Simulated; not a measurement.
**Relaxing AlGaP2**

Level of theory: DFT PBE, scalar-relativistic, plane waves, PAW. Run with 420 eV cutoff, 8×8×6 k-mesh, Gaussian smearing of 0.02 eV, no spin polarisation.

What was changed: shear of c along a, cell held, atoms relaxed: +3.0 %.

Command:

```bash
dft run input.yaml --threads 1 --pin off --max-ram 2560MiB --backend cpu --events-out ev --progress --plain --runs-dir out
```

Input:

```yaml
crystal:
  lattice:
    - [3.8960751435, 0.0, 0.0]
    - [0.0, 3.8960751435, 0.0]
    - [0.1650599981, 0.0, 5.5019999355]
  atoms:
    - { symbol: Al, position: [0.4983201592, 0.5, 0.5000231455] }
    - { symbol: Ga, position: [-0.0012363274, 0.0, 2.11138e-05] }
    - { symbol: P, position: [0.0012486645, 0.5, 0.2511575202] }
    - { symbol: P, position: [0.5016675037, 0.0, 0.7487982205] }
basis:
  ecutwfc: 420
kpoints:
  mp_grid: { grid: [8, 8, 6] }
hamiltonian:
  xc: pbe
scf:
  occupations: { method: gaussian, width: 0.02 }
output:
  forces: true
  stress: true
  eigenvalues: true
relax:
  adjacent_minimum: "off"
  f_tol: 0.008
  max_steps: 40
```

F is the free energy.

Steps:

| step | F − F(1) (eV) | largest force component (eV/Å) |
| --- | --- | --- |
| 1 | 0.0000 | 0.116 |
| 2 | -0.0011 | 0.042 |
| 3 | -0.0013 | 0.001 |
| 4 | -0.0013 | 0.001 |

Relaxed structure:

```yaml
crystal:
  lattice:
    - [3.89608, 0.00000, 0.00000]
    - [0.00000, 3.89608, 0.00000]
    - [0.16506, 0.00000, 5.50200]
  atoms:
    - { symbol: Al, position: [0.49669, 0.50000, 0.50010] }
    - { symbol: Ga, position: [0.99747, 0.00000, 0.00010] }
    - { symbol: P, position: [0.00254, 0.50000, 0.25110] }
    - { symbol: P, position: [0.50330, 0.00000, 0.74870] }
```

It takes space group Pm (No. 6, monoclinic). Conventional cell: a = 3.896 Å, b = 3.896 Å, c = 5.504 Å, α = 90.00°, β = 91.72°, γ = 90.00°. Al (site symmetry m) is surrounded by 4 P at 2.37 to 2.40 Å. Ga (site symmetry m) has 4 P at 2.37 to 2.40 Å as nearest neighbours. P (site symmetry m) has 2 Al at 2.37 to 2.40 Å and 2 Ga at 2.39 Å as nearest neighbours. P (site symmetry m) is surrounded by 2 Ga at 2.37 to 2.40 Å and 2 Al at 2.38 Å.

The run converged. Time: 21 s on 1 thread of AMD EPYC 9R45 96-Core Processor (Zen 5) (shared host), peak memory 0.57 GiB.